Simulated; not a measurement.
AlGaN2: stable or not

It was relaxed at this level from a Materials Project cell.

All numbers below come from an electronic-structure code, DFT PBE, scalar-relativistic, plane waves, PAW. Cutoff 420 eV, Γ-centred 12×12×6 mesh (4-atom cell), Gaussian smearing of 0.02 eV, no spin polarisation.

```
CELL_PARAMETERS angstrom
3.17222 0.00000 0.00000
-1.58611 2.74722 0.00000
0.00000 0.00000 5.14278
ATOMIC_POSITIONS crystal
Al 0.00000 0.00000 0.99928
Ga 0.66667 0.33333 0.49725
N 0.66667 0.33333 0.11169
N 0.00000 0.00000 0.62818
```

Formation energies are uncorrected and refer to the elements' standard structures at the same level (N₂ as a molecule).

Task: These tests were run: energy against the elements; phonons on a 3×3×1 q mesh. What do they show?

Result:

```
                       test                         result
energy against the elements                 −0.896 eV/atom
  phonons on a 3×3×1 q mesh  no imaginary mode on the mesh
```

It fails none of these tests. Competing phases weren't compared here.

The run for the phonons used a 12×12×6 k mesh.

Wall times, where recorded: PBE single point (4 atoms), 1.1 s; PBE cell relaxation (2 runs, 4 atoms), 4.6 to 15 s each; PBE phonon run, 7.4 min. They ran on one thread of Intel Xeon 6975P-C (Granite Rapids). The times give a sense of scale, and aren't a controlled comparison. The hosts were shared, and the program was a development build.
